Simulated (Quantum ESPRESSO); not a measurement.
Runs of Quantum ESPRESSO 7.5 on CeO2. Symmetry: Fm-3m, No. 225, cubic system. The conventional cell has a = 5.407 Å, b = 5.407 Å, c = 5.407 Å, α = 90.00°, β = 90.00°, γ = 90.00°. Ce (site symmetry m-3m) is surrounded by 8 O at 2.34 Å. O (site symmetry -43m) has 4 Ce at 2.34 Å as nearest neighbours. 

```csv
level,U,hubbard projectors,gap on the mesh (eV),pressure (GPa),moment (μB)
PBE+U,Ce f U = 4 eV,atomic,2.10,9.9,0.00
PBE+U,Ce f U = 3 eV,atomic,2.10,9.0,0.00
PBE,-,ortho-atomic,2.02,6.5,0.00
PBE+U,Ce f U = 5 eV,atomic,(a),10.8,0.00
PBE+U,Ce f U = 6 eV,atomic,1.89,11.7,0.00
PBE+U,Ce f U = 2 eV,atomic,2.07,8.1,0.00
PBE+U,Ce f U = 1 eV,atomic,(b),7.3,0.00
PBE+U,Ce f U = 8 eV,atomic,1.74,13.7,0.00
```

Alike in all rows: task single point; potentials or basis SSSP 1.3 efficiency PBE; spin collinear, ferromagnetic start; cell as given; k mesh 9 × 9 × 9; cutoff (eV) 748; smearing fermi-dirac 0.05 eV.

Problem. Estimate the missing entries.

Solution. (a) 1.99; (b) 2.04.

Caveats: the magnetic or orbital state may not be the lowest; spin-orbit coupling is left out, which moves the levels of the heavy elements; an odd mesh through Γ misses points on the zone boundary, where band edges often lie; without U or exact exchange the f levels are misplaced, which can shift volumes (some runs).

A k mesh can miss the band edges, and the runs leave out spin-orbit coupling on Ce.

Wall-clock times with 3 atoms in the input: PBE+U single point (7 runs), 71 s to 1.8 min each; PBE single point, 89 s. They ran on one thread of Intel Xeon 6975P-C (Granite Rapids). Launch command of the longest: `OMP_NUM_THREADS=1 pw.x -in pw.in > pw.out`. The times give a sense of scale, and aren't a controlled comparison. The hosts were shared with other jobs.
